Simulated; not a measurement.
Fe₂N (P-3m1): start Fe1↑ Fe2↓; spin–orbit coupling, moments along [001]

Method: DFT, PBE, PAW with the program's default frozen-core files, fully relativistic files with spin-orbit coupling.

Command: `dft run input.yaml --threads 2 --pin off --max-ram 6144MiB --backend cpu --events-out ev --progress --plain --runs-dir out`

```yaml
crystal:
  lattice:
    - [2.827367555, 0.0, 0.0]
    - [-1.4136837775, 2.4485721285, 0.0]
    - [0.0, 0.0, 4.193182]
  atoms:
    - { symbol: Fe, position: [0.3333333333, 0.6666666667, 0.24624], spin: 1.5, spin_axis: [0.0, 0.0, 1.0] }
    - { symbol: Fe, position: [0.6666666667, 0.3333333333, 0.75376], spin: 1.5, spin_axis: [0.0, 0.0, -1.0] }
    - { symbol: "N", position: [0.0, 0.0, 0.5] }
magnetization:
  noncollinear: true
  spin_orbit: true
kpoints:
  mp_grid: { grid: [12, 12, 7] }
scf:
  occupations: { method: fermi_dirac, width: 0.1 }
  convergence: { dr2_threshold: 1.0e-09 }
  max_iter: 120
  lower_state_search: "off"
hamiltonian:
  xc: pbe
  pseudopotentials: { kind: paw_fr }
output:
  eigenvalues: false
  hubbard: { sites: [{ species: Fe, l: d }] }
```

Log:

```
settings of this run that can trade accuracy for cost: output.eigenvalues: false. Do not mix this run's numbers with those of runs without the same settings; the input reference describes each key
Engine: dft
Pseudopotentials: kind: paw_fr
Pseudopotential: Fe, paw_fr, valence charge 16, recommended cutoff 420 eV (normal), Fe.paw#standard-fr
Pseudopotential: N, paw_fr, valence charge 5, recommended cutoff 420 eV (normal), N.paw#standard-fr
Functional definition: PBE
  parameter kappa = 0.804
  parameter beta = 0.06672455060314922
  exchange = pbe_x(kappa = kappa, mu = beta*pi^2/3)
  correlation = pbe_c(beta = beta)
Crystal: 3 atoms, lattice volume = 29.029 Å³
Basis set: ecut = 420 eV, 579 PW (Γ)
Bands: 46, of which v1, the nominal top of the filled ones, is band 37 counted from 1 (36 counted from 0)
Symmetry: 6 space group operations + 6 with time reversal
Magnetic group: BNS 164.88 (UNI 1318), of the structure as read, at distance tolerance 3.1e-5 Å
k-points: 181 of 1008
Projection manifold: j_resolved (fully-relativistic pseudo-atomic orbitals)
Non-local potential: Fe, projectors of the file, l = 0: 3, l = 1: 4, l = 2: 6, l = 3: 2
Non-local potential: N, projectors of the file, l = 0: 2, l = 1: 4, l = 2: 2
PAW form: soft (Blöchl's): semilocal exchange-correlation on the pseudo side does not see the compensation charge
PAW one-centre angular grid: Fe, 590 points (default); XC on 64 Gauss nodes
PAW one-centre angular grid: N, 110 points (default); XC on 64 Gauss nodes
Initial density: superposition of atomic densities (chi_scale 0.1, normalization cell, long waves kept (reshape's long-wave potential 0.05 eV rms))
Starting moments: Σ|m| = 3 μB on 2 of 3 sites
Initial wavefunctions: pseudopotential atomic-orbital guess
Functional: x = pbe(κ = 0.804, μ = 0.2195149727645171), c = pbe(β = 0.06672455060314922)
SCF iter   1: F=—  HF=-9345.140271 eV  |F-HF|=—  |Δ(HF+E_count)|=         —  Δρ=8.21e-2  dr2=2.38e0  dr2_m=5.72e-2  ethr=3.10e-3  |M|=3.16e-17 ∫|m|=2.70e0 μB  |m|>n=0.0e0 m-floor=0.0e0 τ_xc=2.1e-15 mc-row=0.0e0 uncertified=6  β_m=0.30  ⟨swp⟩=7.7  Hψ=39750  notcnv=0
preconditioner: auto → none  [metal: Δε(μ)=0.003 eV  Ē_g=5.991 eV  σ=0.100 eV  W_gap=0.01  n_scr=8 (ndim 8)  ℏωp=31.6 eV  f_vac=0.000  D(μ)=4.68/eV (n_scr^D=96)  sad-step TF]
SCF iter   2: F=—  HF=-9344.857096 eV  |F-HF|=—  |Δ(HF+E_count)|=   2.83e-1  Δρ=4.41e-2  dr2=4.70e-1  dr2_m=3.62e-2  ethr=3.10e-3  |M|=1.42e-16 ∫|m|=2.82e0 μB  |m|>n=0.0e0 m-floor=0.0e0 τ_xc=6.2e-4 mc-row=0.0e0  β_m=1.00  ⟨swp⟩=3.2  Hψ=14417  notcnv=0
SCF iter   3: F=—  HF=-9344.796294 eV  |F-HF|=—  |Δ(HF+E_count)|=   6.08e-2  Δρ=2.30e-2  dr2=5.77e-2  dr2_m=1.44e-2  ethr=1.27e-3  |M|=9.28e-17 ∫|m|=2.96e0 μB  |m|>n=0.0e0 m-floor=0.0e0 τ_xc=3.7e-3 mc-row=0.0e0  β_m=1.00  ⟨swp⟩=2.2  Hψ=12901  notcnv=0
[...]
SCF iter  14: F=—  HF=-9344.857962 eV  |F-HF|=—  |Δ(HF+E_count)|=   4.65e-6  Δρ=5.89e-5  dr2=4.60e-8  dr2_m=2.36e-7  ethr=2.11e-8  |M|=5.91e-16 ∫|m|=3.38e0 μB  |m|>n=0.0e0 m-floor=0.0e0 τ_xc=6.0e-3 mc-row=0.0e0  β_m=0.87  ⟨swp⟩=2.0  Hψ=15205  notcnv=0
SCF iter  15: F=—  HF=-9344.857963 eV  |F-HF|=—  |Δ(HF+E_count)|=   8.52e-7  Δρ=2.21e-5  dr2=7.03e-9  dr2_m=3.37e-8  ethr=1.24e-10  |M|=6.65e-17 ∫|m|=3.38e0 μB  |m|>n=0.0e0 m-floor=0.0e0 τ_xc=6.0e-3 mc-row=0.0e0  β_m=0.93  ⟨swp⟩=2.3  Hψ=15814  notcnv=0
SCF iter  16: F=—  HF=-9344.857963 eV  |F-HF|=—  |Δ(HF+E_count)|=   8.08e-8  Δρ=9.19e-6  dr2=1.59e-8  dr2_m=2.94e-9  ethr=1.90e-11  |M|=2.13e-17 ∫|m|=3.38e0 μB  |m|>n=0.0e0 m-floor=0.0e0 τ_xc=6.0e-3 mc-row=0.0e0  β_m=0.97  ⟨swp⟩=2.3  Hψ=15810  notcnv=0
SCF iter  17: F=—  HF=-9344.857963 eV  |F-HF|=—  |Δ(HF+E_count)|=   2.39e-9  Δρ=6.16e-6  dr2=6.75e-9  dr2_m=1.21e-10  ethr=1.90e-11  |M|=1.75e-17 ∫|m|=3.38e0 μB  |m|>n=0.0e0 m-floor=0.0e0 τ_xc=6.0e-3 mc-row=0.0e0  β_m=0.82  ⟨swp⟩=2.0  Hψ=15174  notcnv=0
SCF iter  18: F=-9344.857963 eV  HF=-9344.857963 eV  |F-HF|=1.62e-10  |Δ(HF+E_count)|=   1.34e-9  Δρ=1.14e-6  dr2=1.78e-10  dr2_m=1.76e-11  ethr=2.70e-12  |M|=5.84e-17 ∫|m|=3.38e0 μB  |m|>n=0.0e0 m-floor=0.0e0 τ_xc=6.0e-3 mc-row=0.0e0  ⟨swp⟩=1.4  Hψ=20648  notcnv=0
SCF 1 converged in 18 iterations: F = -9344.857963 eV  dr2 = 1.78e-10
  greatest PAW one-centre occupation: 1.000 electrons in one spin orbital (limit 2), on the Fe atom at site 1 (counted from 0), in its partial waves of l = 0
SCF converged after 18 iterations
Magnetization: |M| = 0.0000 μB,  M = (+0.0000, +0.0000, +0.0000) μB
Absolute magnetization: 3.3830 μB (∫|m|, with the PAW one-centre terms)
  site 0: m = (-0.0000, +0.0000, +1.4942) μB, |m| = 1.4942 μB  (R = 0.80 Å)
  site 1: m = (+0.0000, -0.0000, -1.4942) μB, |m| = 1.4942 μB  (R = 0.80 Å)
  site 2: m = (-0.0000, -0.0000, -0.0000) μB, |m| = 0.0000 μB  (R = 0.80 Å)
Free energy (F): -9344.857963 eV
Harris-Foulkes:  -9344.857963 eV  (|F-HF|=1.62e-10)
Internal energy: -9344.724418 eV  (E = F + TS)
E sigma→0 (E₀):  -9344.791190 eV
Entropy (-TS):   -0.133545 eV (-44.515 meV/atom)
Fermi energy:    17.605332 eV
--- Per-component energies (eV) ---
  E_band       = -436.780750
  E_kinetic    = 830.428383
  E_local      = -4546.535494  (includes V_loc(G=0)·N_el)
  E_nonlocal   = 483.862936
  E_hartree    = 1894.119418
  E_xc         = -295.025855
  E_vxc        = -379.048094  (∫ρ·V_xc dr)
  E_paw        = -2858.521580  (= ΣΔE_a)
  E_vpaw       = -613.730187  (= ΣTr[D̂ρ^β])
  E_aug_tail   = 0.001999  (compensation charges beyond the density's cutoff)
  E_ewald      = -4853.054223
  E_smearing   = -0.133545  (= −TS)
  E_closure    = 0.000000  (closes the sum)
  Σ components = -9344.857963   (vs F -9344.857963, Δ=0.00e0)
--- Occupation matrices: 2 shells (Löwdin-built; ε = 2.00e-2, provisional) ---
  Fe0 d_3D: site group C3v (3m)
  Fe0 d_3D spinor Tr n = 6.8603  λ = 0.460 0.487 0.488 0.587 0.599 0.720 0.722 0.928 0.934 0.934  [x2-y2 0.44 E1/2(1.00) | 2× z2 0.50 E1/2(0.50) | 2× xz 0.43 E1/2(0.50) | 2× xz 0.32 E1/2(0.50) | 3× z2 0.33 E1/2(0.67)]
  Fe1 d_3D: site group C3v (3m)
  Fe1 d_3D spinor Tr n = 6.8603  λ = 0.460 0.487 0.488 0.587 0.599 0.720 0.722 0.928 0.934 0.934  [x2-y2 0.44 E1/2(1.00) | 2× z2 0.50 E1/2(0.50) | 2× xz 0.43 E1/2(0.50) | 2× xz 0.32 E1/2(0.50) | 3× z2 0.33 E1/2(0.67)]
  Tr n, λ and their labels are of the run-group-symmetrised matrices; stabiliser: 12 of 24 elements of G0×{1,Θ} (closed), max defect 2.8e-15 at τ = 4.2e-3
settings of this run that can trade accuracy for cost: output.eigenvalues: false. Do not mix this run's numbers with those of runs without the same settings; the input reference describes each key
```

occupations.tsv:

```
# site	symbol	l	channel	k	occupation	cluster	real_ylm_label	real_ylm_weight	cubic_label	cubic_weight	pseudocubic_irrep	site_irrep	w_site_irrep	cell_site_irrep	w_cell_site_irrep
# site_irrep/w_site_irrep = the cluster's dominant irrep under the shell's site group (Mulliken, in the setting of the per-shell frame z, x; double-valued rows on a spinor block under rep=spin_orbital) and its weight, the cluster's purity; - without a site group
# cell_site_irrep/w_cell_site_irrep = the same under the site's group on the run's cell, the crystal's operations that keep its lattice, with its own per-shell comment where it differs; - as there, and where that group is no smaller or either group is refused
# basis = Löwdin-built
# labels = run-group-symmetrised matrices
# epsilon = 0.02 provisional = true under_converged = false
# stabiliser = 12/24 closed max_defect = 2.7918e-15 tolerance = 0.0042426
# site 0 Fe l=2_3D: orbit=0, site group C3v (3m), |G|=6, z=[0.000000, 0.000000, 1.000000], x=[0.866025, -0.500000, 0.000000], rep=spin_orbital
0	Fe	2_3D	spinor	0	0.460492	0	x2-y2	0.4430	x2-y2	0.4430	-	E1/2	1.0000	-	-
0	Fe	2_3D	spinor	1	0.487218	1	z2	0.4977	z2	0.4977	-	E1/2	0.5000	-	-
0	Fe	2_3D	spinor	2	0.488315	1	z2	0.4977	z2	0.4977	-	E1/2	0.5000	-	-
0	Fe	2_3D	spinor	3	0.586928	2	xz	0.4300	xz	0.4300	-	E1/2	0.5000	-	-
0	Fe	2_3D	spinor	4	0.599363	2	xz	0.4300	xz	0.4300	-	E1/2	0.5000	-	-
0	Fe	2_3D	spinor	5	0.719738	3	xz	0.3246	xz	0.3246	-	E1/2	0.5000	-	-
0	Fe	2_3D	spinor	6	0.721757	3	xz	0.3246	xz	0.3246	-	E1/2	0.5000	-	-
0	Fe	2_3D	spinor	7	0.928201	4	z2	0.3333	z2	0.3333	-	E1/2	0.6667	-	-
0	Fe	2_3D	spinor	8	0.933999	4	z2	0.3333	z2	0.3333	-	E1/2	0.6667	-	-
0	Fe	2_3D	spinor	9	0.934280	4	z2	0.3333	z2	0.3333	-	E1/2	0.6667	-	-
# Tr n = 6.860292
# site 1 Fe l=2_3D: orbit=0, site group C3v (3m), |G|=6, z=[0.000000, 0.000000, -1.000000], x=[0.000000, -1.000000, 0.000000], rep=spin_orbital
1	Fe	2_3D	spinor	0	0.460492	0	x2-y2	0.4430	x2-y2	0.4430	-	E1/2	1.0000	-	-
1	Fe	2_3D	spinor	1	0.487218	1	z2	0.4977	z2	0.4977	-	E1/2	0.5000	-	-
1	Fe	2_3D	spinor	2	0.488315	1	z2	0.4977	z2	0.4977	-	E1/2	0.5000	-	-
1	Fe	2_3D	spinor	3	0.586928	2	xz	0.4300	xz	0.4300	-	E1/2	0.5000	-	-
1	Fe	2_3D	spinor	4	0.599363	2	xz	0.4300	xz	0.4300	-	E1/2	0.5000	-	-
1	Fe	2_3D	spinor	5	0.719738	3	xz	0.3246	xz	0.3246	-	E1/2	0.5000	-	-
1	Fe	2_3D	spinor	6	0.721757	3	xz	0.3246	xz	0.3246	-	E1/2	0.5000	-	-
1	Fe	2_3D	spinor	7	0.928201	4	z2	0.3333	z2	0.3333	-	E1/2	0.6667	-	-
1	Fe	2_3D	spinor	8	0.933999	4	z2	0.3333	z2	0.3333	-	E1/2	0.6667	-	-
1	Fe	2_3D	spinor	9	0.934280	4	z2	0.3333	z2	0.3333	-	E1/2	0.6667	-	-
# Tr n = 6.860292
```

Site moments (μB): Fe1 (0.00, 0.00, 1.49); Fe2 (0.00, 0.00, -1.49); N3 (0.00, 0.00, 0.00). Cell moment 0.00 μB.

The runs typed with the search for lower states off end where their start leads. These are results for the start and cell typed. The real compound can order otherwise, in a larger cell, or not at all, since semilocal functionals at zero temperature often overstate magnetism.

It took 61 s on 2 threads of Arm Neoverse V2 (shared host), peak memory 0.73 GiB.
